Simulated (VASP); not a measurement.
# CeH2 (Fm-3m) in VASP: notebook

One crystal, CeH2, is run at these levels: PBE; tasks: single point.

Everything below comes from runs of VASP 6.6.1. Logs are shortened: lines on timing, memory, paths and dates and some standing lists are left out, and cuts for length are marked.

## 1. The crystal as given

It takes space group Fm-3m (No. 225, cubic). Conventional cell: a = 5.590 Å, b = 5.590 Å, c = 5.590 Å, α = 90.00°, β = 90.00°, γ = 90.00°. Ce (site symmetry m-3m) is surrounded by 8 H at 2.42 Å. H (site symmetry -43m) is surrounded by 4 Ce at 2.42 Å.

## 2. Single point, PBE, collinear spin, ferromagnetic start

INCAR reads:

```
SYSTEM = CeH2
ADDGRID  = .FALSE.      
ALGO     = Normal         ! electronic algorithm
EDIFF    = 1E-6           ! SCF threshold, eV
ENCUT    = 400            ! plane-wave cutoff, eV
GGA      = PE             ! functional
ISIF     = 2              ! what is computed and relaxed
ISMEAR   = 0              ! smearing method
ISPIN    = 2              ! spin polarisation
LASPH    = .TRUE.         ! aspherical terms in the spheres
LCHARG   = .FALSE.        ! write CHGCAR
LMAXMIX  = 6              ! l up to which the mixer works
LORBIT   = 11             ! projections on sites
LREAL    = .FALSE.        ! projectors in reciprocal space
LWAVE    = .FALSE.        ! write WAVECAR
MAGMOM   = 1 0 0          ! initial moments
NBANDS   = 18             ! bands
NELM     = 100            ! most SCF steps
PREC     = Accurate       ! precision mode
SIGMA    = 0.05           ! smearing width, eV
```

KPOINTS reads:

```
k-points
0
G
  4 4 4
  0 0 0
```

POSCAR reads:

```
CeH2
1.0
    0.0000000000      2.7950000000      2.7950000000
    2.7950000000      0.0000000000      2.7950000000
    2.7950000000      2.7950000000      0.0000000000
Ce H
1 2
Direct
    0.0000000000      0.0000000000      0.0000000000
    0.7500000000      0.7500000000      0.7500000000
    0.2500000000      0.2500000000      0.2500000000
```

Potentials or basis: VASP PAW PBE potentials, release 64 (Ce, H).

On the command line:

```console
cat potpaw_PBE.64/Ce/POTCAR potpaw_PBE.64/H/POTCAR > POTCAR
mpirun -np 1 vasp_std > vasp.out
```

OUTCAR:

```text
SYSTEM = CeH2
   EDIFF = 1E-6
   ENCUT = 400
   GGA = PE
   ISIF = 2
   ISMEAR = 0
   ISPIN = 2
   LASPH = .TRUE.
   LORBIT = 11
   LREAL = .FALSE.
   NELM = 100
   PREC = Accurate

 Found      8 irreducible k-points:

 Following reciprocal coordinates:
            Coordinates               Weight
  0.000000  0.000000  0.000000      1.000000
  0.250000  0.000000  0.000000      8.000000
  0.500000  0.000000  0.000000      4.000000
  0.250000  0.250000  0.000000      6.000000
  0.500000  0.250000  0.000000     24.000000
 -0.250000  0.250000  0.000000     12.000000
   k-points           NKPTS =      8   k-points in BZ     NKDIM =      8   number of bands    NBANDS=     18
   number of dos      NEDOS =    301   number of ions     NIONS =      3
   total plane-waves  NPLWV =  21952
   dimension x,y,z NGX =    28 NGY =   28 NGZ =   28
   dimension x,y,z NGXF=    56 NGYF=   56 NGZF=   56
   ions per type =               1   2
   NGX,Y,Z   is equivalent  to a cutoff of  11.78, 11.78, 11.78 a.u.
   NGXF,Y,Z  is equivalent  to a cutoff of  23.55, 23.55, 23.55 a.u.
 SYSTEM =  CeH2
   PREC   = accura    normal or accurate (medium, high low for compatibility)
   ISTART =      0    job   : 0-new  1-cont  2-samecut
   ICHARG =      2    charge: 1-file 2-atom 10-const
   ISPIN  =      2    spin polarized calculation?
   LNONCOLLINEAR =      F non collinear calculations
   LSORBIT =      F    spin-orbit coupling
   LASPH  =      T    aspherical Exc in radial PAW
   ENCUT  =  400.0 eV  29.40 Ry    5.42 a.u.   6.45  6.45  6.45*2*pi/ulx,y,z
   NELM   =    100;   NELMIN=  2; NELMDL= -5     # of ELM steps
   EDIFF  = 0.1E-05   stopping-criterion for ELM
[... 12 lines left out ...]
   EMIN   =  10.00;   EMAX   =-10.00  energy-range for DOS
   EFERMI =   0.00;   METHOD = LEGACY
   ISMEAR =     0;   SIGMA  =   0.05  broadening in eV -4-tet -1-fermi 0-gaus
   EFERMI_NEDOS =   21; number of points for ismear=-14 and -15
   IALGO  =     38    algorithm
   IMIX   =      4    mixing-type and parameters
     AMIX     =   0.40;   BMIX     =  1.00
     AMIX_MAG =   1.60;   BMIX_MAG =  1.00
  volume/ion in A,a.u.               =      14.56        98.23
  Fermi-wavevector in a.u.,A,eV,Ry     =   1.120450  2.117343 17.080856  1.255408
  Thomas-Fermi vector in A             =   2.257096
   LORBIT       =     11    0 simple, 1 ext, 2 COOP (PROOUT), +10 PAW based schemes
   GGA     = PE    functional components
   LHFCALC =     F    Hartree Fock is set to
   AEXX    =    0.0000 exact exchange contribution
   IVDW    =     0    specifies the selected vdW correction
   LEPSILON=     F    determine dielectric tensor
   LRPA    =     F    only Hartree local field effects (RPA)
 spin polarized calculation
 Gauss-broadening in eV      SIGMA  =   0.05
  energy-cutoff  :      400.00
  volume of cell :       43.67
 maximum number of plane-waves:       821
 NGX is ok and might be reduce to    28
   NGX = 13   NGY = 13   NGZ = 13

 number of electron      14.0000000 magnetization       0.9682303

 Free energy of the ion-electron system (eV)
  ---------------------------------------------------
  ext. energy  EPLUGINS =         0.00000000
  ---------------------------------------------------
  free energy    TOTEN  =       -14.20132232 eV

  energy without entropy =      -14.18095104  energy(sigma->0) =      -14.19113668

 E-fermi :   5.3697     XC(G=0):  -9.7176

 val. band max:        5.3673201900   @ k =  -0.2500   0.2500   0.0000
 cond. band min:       5.3751868390   @ k =   0.5000   0.0000   0.0000
 fundamental gap:      0.0078666489
 Fermi energy:         5.3696910319

 spin component 1

 k-point     1 :       0.0000    0.0000    0.0000
  band No.  band energies     occupation
      1     -29.5633      1.00000
      2     -11.9314      1.00000
      3     -11.9314      1.00000
      4     -11.9314      1.00000
      5      -1.1551      1.00000
      6       2.9050      1.00000
[... 10 lines left out ...]
     17       8.6669      0.00000
     18       8.6669      0.00000
[... 85 lines left out ...]
 k-point     6 :      -0.2500    0.2500    0.0000
  band No.  band energies     occupation
      1     -29.4772      1.00000
      2     -12.5416      1.00000
      3     -12.2861      1.00000
      4     -12.0321      1.00000
      5       0.9243      1.00000
      6       1.5567      1.00000
[... 10 lines left out ...]
     17      10.7206      0.00000
     18      12.0735      0.00000

 [... further k-points ...]

 spin component 2

 k-point     1 :       0.0000    0.0000    0.0000
  band No.  band energies     occupation
      1     -29.1510      1.00000
      2     -11.5934      1.00000
      3     -11.5934      1.00000
      4     -11.5934      1.00000
      5      -1.0489      1.00000
      6       2.9544      1.00000
[... 10 lines left out ...]
     17       8.9082      0.00000
     18       8.9082      0.00000
[... 85 lines left out ...]
 k-point     6 :      -0.2500    0.2500    0.0000
  band No.  band energies     occupation
      1     -29.0621      1.00000
      2     -12.2216      1.00000
      3     -11.9587      1.00000
      4     -11.6964      1.00000
      5       1.0076      1.00000
      6       1.6110      1.00000
[... 10 lines left out ...]
     17      10.9493      0.00000
     18      12.2735      0.00000

 [... further k-points ...]

------------------------ aborting loop because EDIFF is reached ----------------------------------------

  FORCE on cell =-STRESS in cart. coord.  units (eV):
  Direction    XX          YY          ZZ          XY          YZ          ZX
  --------------------------------------------------------------------------------------
  -------------------------------------------------------------------------------------
  Total       -1.1525603     -1.1525603     -1.1525603      0.0000000      0.0000000     -0.0000000
  in kB      -42.2862155    -42.2862155    -42.2862155      0.0000000      0.0000000     -0.0000000
  external PRESSURE =     -42.2862155 kB  Pullay stress =       0.0000000 kB

 VOLUME and BASIS-vectors are now :
 -----------------------------------------------------------------------------
  energy-cutoff  :      400.00
  volume of cell :       43.67
      direct lattice vectors                 reciprocal lattice vectors
     0.000000000  2.795000000  2.795000000    -0.178890877  0.178890877  0.178890877
     2.795000000  0.000000000  2.795000000     0.178890877 -0.178890877  0.178890877
     2.795000000  2.795000000  0.000000000     0.178890877  0.178890877 -0.178890877

 POSITION                                       TOTAL-FORCE (eV/Angst)
 -----------------------------------------------------------------------------------
      0.00000      0.00000      0.00000        -0.000000     -0.000000     -0.000000
      4.19250      4.19250      4.19250        -0.000000     -0.000000     -0.000000
      1.39750      1.39750      1.39750         0.000000      0.000000      0.000000
 -----------------------------------------------------------------------------------
    total drift:                               -0.000000     -0.000000      0.000000

  FREE ENERGIE OF THE ION-ELECTRON SYSTEM (eV)
  ---------------------------------------------------
  free  energy   TOTEN  =       -14.2013223238 eV

  energy  without entropy=      -14.1809510432  energy(sigma->0) =      -14.19113668

 total charge

# of ion       s       p       d       f       tot
--------------------------------------------------
    1        2.018   5.734   0.717   1.038   9.506
    2        0.541   0.005   0.000   0.000   0.545
    3        0.541   0.005   0.000   0.000   0.545
--------------------------------------------------
tot          3.099   5.743   0.717   1.038  10.596

 magnetization (x)

# of ion       s       p       d       f       tot
--------------------------------------------------
    1       -0.001  -0.002   0.037   0.816   0.850
    2       -0.005   0.001   0.000   0.000  -0.005
    3       -0.005   0.001   0.000   0.000  -0.005
--------------------------------------------------
tot         -0.011  -0.000   0.037   0.816   0.841
```

OSZICAR:

```text
N       E                     dE             d eps       ncg     rms          rms(c)
DAV:   1     0.943768733120E+02    0.94377E+02   -0.44979E+03   576   0.682E+02
DAV:   2    -0.436537200746E+01   -0.98742E+02   -0.83441E+02   690   0.142E+02
DAV:   3    -0.147935511139E+02   -0.10428E+02   -0.10036E+02   662   0.614E+01
DAV:   4    -0.150817140810E+02   -0.28816E+00   -0.28336E+00   902   0.818E+00
DAV:   5    -0.151091476503E+02   -0.27434E-01   -0.27417E-01   836   0.215E+00    0.893E+00
DAV:   6    -0.154302902073E+02   -0.32114E+00   -0.14601E+01   668   0.150E+01    0.141E+01
DAV:   7    -0.142720491072E+02    0.11582E+01   -0.23997E+00   618   0.117E+01    0.373E+00
DAV:   8    -0.142169782774E+02    0.55071E-01   -0.15840E-01   682   0.219E+00    0.187E+00
DAV:   9    -0.142049287398E+02    0.12050E-01   -0.58884E-02   770   0.124E+00    0.952E-01
DAV:  10    -0.142011298473E+02    0.37989E-02   -0.85962E-03   894   0.572E-01    0.375E-01
DAV:  11    -0.142015693821E+02   -0.43953E-03   -0.25013E-03   706   0.385E-01    0.136E-01
DAV:  12    -0.142013642256E+02    0.20516E-03   -0.37567E-04   958   0.125E-01    0.108E-01
DAV:  13    -0.142013203047E+02    0.43921E-04   -0.10467E-04   664   0.833E-02    0.283E-02
DAV:  14    -0.142013213386E+02   -0.10339E-05   -0.10317E-05   808   0.194E-02    0.119E-02
DAV:  15    -0.142013223238E+02   -0.98514E-06   -0.10102E-06   480   0.796E-03
   1 F= -.14201322E+02 E0= -.14191137E+02  d E =-.203713E-01  mag=     0.9685
```

stdout:

```text
POSCAR found type information on POSCAR CeH
 POSCAR found :  2 types and       3 ions
 scaLAPACK will be used
 LDA part: xc-table for (Slater+PW92), standard interpolation
 POSCAR, INCAR and KPOINTS ok, starting setup
 FFT: planning ... GRIDC
 FFT: planning ... GRID_SOFT
 FFT: planning ... GRID
 WAVECAR not read
 entering main loop
```

Run time: 13 s. Hardware: 1 thread of Intel Xeon 6975P-C (Granite Rapids), shared host; peak memory 0.17 GiB.

These settings aren't checked as converged: the numbers below hold their error.

Results:

```
Free energy                                           : -14.2013 eV
Pressure                                              : -4.2 GPa
Band gap on the k mesh                                : none (metal or under the smearing width)
Net moment                                            : 0.97 μB per cell
Site moments                                          : Ce +0.85; H -0.01 μB
Valence electrons inside the program's atomic spheres : Ce 9.51; H 0.55
```

Caveat: the k mesh is coarse (spacing up to 0.49 Å⁻¹), so the values aren't converged; the magnetic or orbital state may not be the lowest; spin-orbit coupling is left out, which moves the levels of the heavy elements; without U or exact exchange the f levels are misplaced, which can close gaps and shift moments and volumes.

## 3. Single point, PBE, collinear spin, ferromagnetic start

Changes to INCAR since step 2:

```diff
@@ -4,3 +4,3 @@
 EDIFF    = 1E-6           ! SCF threshold, eV
-ENCUT    = 400            ! plane-wave cutoff, eV
+ENCUT    = 450            ! plane-wave cutoff, eV
 GGA      = PE             ! functional
```

KPOINTS is that of step 2.

POSCAR is that of step 2.

Potentials or basis: VASP PAW PBE potentials, release 64 (Ce, H).

On the command line:

```console
cat potpaw_PBE.64/Ce/POTCAR potpaw_PBE.64/H/POTCAR > POTCAR
mpirun -np 1 vasp_std > vasp.out
```

OUTCAR:

```text
SYSTEM = CeH2
   EDIFF = 1E-6
   ENCUT = 450
   GGA = PE
   ISIF = 2
   ISMEAR = 0
   ISPIN = 2
   LASPH = .TRUE.
   LORBIT = 11
   LREAL = .FALSE.
   NELM = 100
   PREC = Accurate

 Found      8 irreducible k-points:

 Following reciprocal coordinates:
            Coordinates               Weight
  0.000000  0.000000  0.000000      1.000000
  0.250000  0.000000  0.000000      8.000000
  0.500000  0.000000  0.000000      4.000000
  0.250000  0.250000  0.000000      6.000000
  0.500000  0.250000  0.000000     24.000000
 -0.250000  0.250000  0.000000     12.000000
   k-points           NKPTS =      8   k-points in BZ     NKDIM =      8   number of bands    NBANDS=     18
   number of dos      NEDOS =    301   number of ions     NIONS =      3
   total plane-waves  NPLWV =  21952
   dimension x,y,z NGX =    28 NGY =   28 NGZ =   28
   dimension x,y,z NGXF=    56 NGYF=   56 NGZF=   56
   ions per type =               1   2
[... 329 lines left out ...]

  FORCE on cell =-STRESS in cart. coord.  units (eV):
  Direction    XX          YY          ZZ          XY          YZ          ZX
  --------------------------------------------------------------------------------------
  -------------------------------------------------------------------------------------
  Total       -1.1117393     -1.1117393     -1.1117393     -0.0000000     -0.0000000      0.0000000
  in kB      -40.7885357    -40.7885357    -40.7885357     -0.0000000     -0.0000000      0.0000000
  external PRESSURE =     -40.7885357 kB  Pullay stress =       0.0000000 kB

 VOLUME and BASIS-vectors are now :
 -----------------------------------------------------------------------------
  energy-cutoff  :      450.00
  volume of cell :       43.67
      direct lattice vectors                 reciprocal lattice vectors
     0.000000000  2.795000000  2.795000000    -0.178890877  0.178890877  0.178890877
     2.795000000  0.000000000  2.795000000     0.178890877 -0.178890877  0.178890877
     2.795000000  2.795000000  0.000000000     0.178890877  0.178890877 -0.178890877

 POSITION                                       TOTAL-FORCE (eV/Angst)
 -----------------------------------------------------------------------------------
      0.00000      0.00000      0.00000         0.000000      0.000000      0.000000
      4.19250      4.19250      4.19250         0.000000      0.000000      0.000000
      1.39750      1.39750      1.39750        -0.000000     -0.000000     -0.000000
 -----------------------------------------------------------------------------------
    total drift:                               -0.000000     -0.000000      0.000000

  FREE ENERGIE OF THE ION-ELECTRON SYSTEM (eV)
  ---------------------------------------------------
  free  energy   TOTEN  =       -14.2021258364 eV

  energy  without entropy=      -14.1817565315  energy(sigma->0) =      -14.19194118

 total charge

# of ion       s       p       d       f       tot
--------------------------------------------------
    1        2.029   5.731   0.716   1.038   9.515
    2        0.540   0.005   0.000   0.000   0.545
    3        0.540   0.005   0.000   0.000   0.545
--------------------------------------------------
tot          3.109   5.741   0.716   1.038  10.604

 magnetization (x)

# of ion       s       p       d       f       tot
--------------------------------------------------
    1       -0.001  -0.001   0.037   0.816   0.850
    2       -0.005   0.001   0.000   0.000  -0.005
    3       -0.005   0.001   0.000   0.000  -0.005
--------------------------------------------------
tot         -0.011  -0.000   0.037   0.816   0.841
```

OSZICAR:

```text
N       E                     dE             d eps       ncg     rms          rms(c)
DAV:   1     0.976773723084E+02    0.97677E+02   -0.48496E+03   592   0.735E+02
DAV:   2    -0.436885274109E+01   -0.10205E+03   -0.84270E+02   686   0.143E+02
DAV:   3    -0.147956354819E+02   -0.10427E+02   -0.10050E+02   642   0.632E+01
DAV:   4    -0.150987916763E+02   -0.30316E+00   -0.29950E+00   868   0.864E+00
DAV:   5    -0.151149145659E+02   -0.16123E-01   -0.16087E-01   832   0.149E+00    0.896E+00
DAV:   6    -0.154341191508E+02   -0.31920E+00   -0.14641E+01   668   0.151E+01    0.141E+01
DAV:   7    -0.142735400242E+02    0.11606E+01   -0.24443E+00   616   0.118E+01    0.376E+00
DAV:   8    -0.142180070258E+02    0.55533E-01   -0.16124E-01   706   0.222E+00    0.187E+00
DAV:   9    -0.142058564802E+02    0.12151E-01   -0.61883E-02   792   0.126E+00    0.964E-01
DAV:  10    -0.142019424234E+02    0.39141E-02   -0.89605E-03   856   0.590E-01    0.380E-01
DAV:  11    -0.142023645297E+02   -0.42211E-03   -0.22190E-03   718   0.365E-01    0.154E-01
DAV:  12    -0.142021524439E+02    0.21209E-03   -0.38496E-04   906   0.123E-01    0.106E-01
DAV:  13    -0.142021235136E+02    0.28930E-04   -0.10957E-04   692   0.874E-02    0.281E-02
DAV:  14    -0.142021252798E+02   -0.17662E-05   -0.95831E-06   762   0.198E-02    0.119E-02
DAV:  15    -0.142021258364E+02   -0.55662E-06   -0.71660E-07   424   0.741E-03
   1 F= -.14202126E+02 E0= -.14191941E+02  d E =-.203693E-01  mag=     0.9685
```

stdout:

```text
POSCAR found type information on POSCAR CeH
 POSCAR found :  2 types and       3 ions
 scaLAPACK will be used
 LDA part: xc-table for (Slater+PW92), standard interpolation
 POSCAR, INCAR and KPOINTS ok, starting setup
 FFT: planning ... GRIDC
 FFT: planning ... GRID_SOFT
 FFT: planning ... GRID
 WAVECAR not read
 entering main loop
```

Wall time 11 s (1 thread of Intel Xeon 6975P-C (Granite Rapids), shared host); peak memory 0.18 GiB.

These settings aren't checked as converged: the numbers below hold their error.

What came out:

```
Free energy                                           : -14.2021 eV
Pressure                                              : -4.1 GPa
Band gap on the k mesh                                : none (metal or under the smearing width)
Net moment                                            : 0.97 μB per cell
Site moments                                          : Ce +0.85; H -0.01 μB
Valence electrons inside the program's atomic spheres : Ce 9.52; H 0.55
```

Caveat: the k mesh is coarse (spacing up to 0.49 Å⁻¹), so the values aren't converged; the magnetic or orbital state may not be the lowest; spin-orbit coupling is left out, which moves the levels of the heavy elements; without U or exact exchange the f levels are misplaced, which can close gaps and shift moments and volumes.

## 4. For comparison

An earlier run on the cell as given: functional PBE; potentials or basis VASP PAW PBE potentials, release 64 (Ce, H); cutoff 520 eV; k mesh 8 × 8 × 8; occupations fermi-dirac, width 0.05 eV; collinear spin, ferromagnetic start; starting moments [1.0, 0.0, 0.0] μB.

- Pressure: -3.6 GPa
- Band gap on the k mesh: none (metal or under the smearing width)
- Net moment: 0.97 μB per cell
- Site moments: Ce +0.85; H -0.01 μB
- Valence electrons inside the program's atomic spheres: Ce 9.53; H 0.54
